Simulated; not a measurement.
**ZnIn2S4, one structure, two calculations**

Cell: a Materials Project structure (computed, not necessarily an observed phase), taken as it stands.

Space group P-3m1 (No. 164); a = 3.9236, c = 26.6088 Å, γ = 120.00°.

```
site  Wyckoff  site symmetry       x       y       z
  Zn       2d            3m.  0.3333  0.6667  0.5784
 In3       2d            3m.  0.3333  0.6667  0.1061
 In5       2c            3m.  0.0000  0.0000  0.7424
  S7       2d            3m.  0.6667  0.3333  0.5718
  S8       2d            3m.  0.3333  0.6667  0.1967
  S9       2d            3m.  0.6667  0.3333  0.0633
 S12       2d            3m.  0.6667  0.3333  0.3031
```

One atom of each set is listed.

First run. Level of theory: DFT, PBE, plane waves and PAW, scalar-relativistic, 420 eV cutoff, Γ-centred 10×10×2 k-points, Fermi–Dirac smearing 0.05 eV.

```json
{"site": "Zn", "V_zz (10²¹ V/m²)": "11.71", "η": "0.00"}
{"site": "In3", "V_zz (10²¹ V/m²)": "-9.45", "η": "0.00"}
{"site": "In5", "V_zz (10²¹ V/m²)": "7.53", "η": "0.00"}
{"site": "S7", "V_zz (10²¹ V/m²)": "-10.71", "η": "0.00"}
{"site": "S8", "V_zz (10²¹ V/m²)": "12.03", "η": "0.00"}
{"site": "S9", "V_zz (10²¹ V/m²)": "-5.93", "η": "0.00"}
{"site": "S12", "V_zz (10²¹ V/m²)": "-4.74", "η": "0.00"}
```

Second run. The same atoms and settings, except that the functional is r2SCAN and the cutoff is 500 eV.

Question: Given the first result, estimate the second.

Answer: 

| site | V_zz | η | change of V_zz |
| --- | --- | --- | --- |
| Zn | 12.13 | 0.00 | +0.42 |
| In3 | -9.76 | 0.00 | -0.31 |
| In5 | 7.82 | 0.00 | +0.29 |
| S7 | -9.90 | 0.00 | +0.81 |
| S8 | 11.70 | 0.00 | -0.33 |
| S9 | -5.62 | 0.00 | +0.31 |
| S12 | -4.89 | 0.00 | -0.15 |

The largest change of V_zz is on S7, from -10.71 to -9.90. In per cent, |V_zz| changes by +4 on Zn, +3 to +4 on In, -8 to +3 on S (all sites that start above 2).

With no gap above 0.1 eV, as in a metal, the gradients can converge slowly in k. Without spin–orbit coupling (the program notes it for In) the gradients can shift by some per cent, and by up to a factor of two, as the program warns. Semilocal functionals make gaps too small and can close them, so the real compound need not be a metal.
For the second run: With these PAW files V_zz is typically within 2 to 3 % of all-electron values, but misses above 10 % occur on Zn.

Of two timed runs behind this (inputs of 14 atoms), the shorter took 69 s of wall time and the longer 2.4 min, on one thread of Arm Neoverse V2. Launch command: `dft run input.yaml --threads 1 --pin off --max-ram 2560MiB --backend cpu --events-out ev --progress --plain --runs-dir out`. The hosts were shared, and the program was a development build.
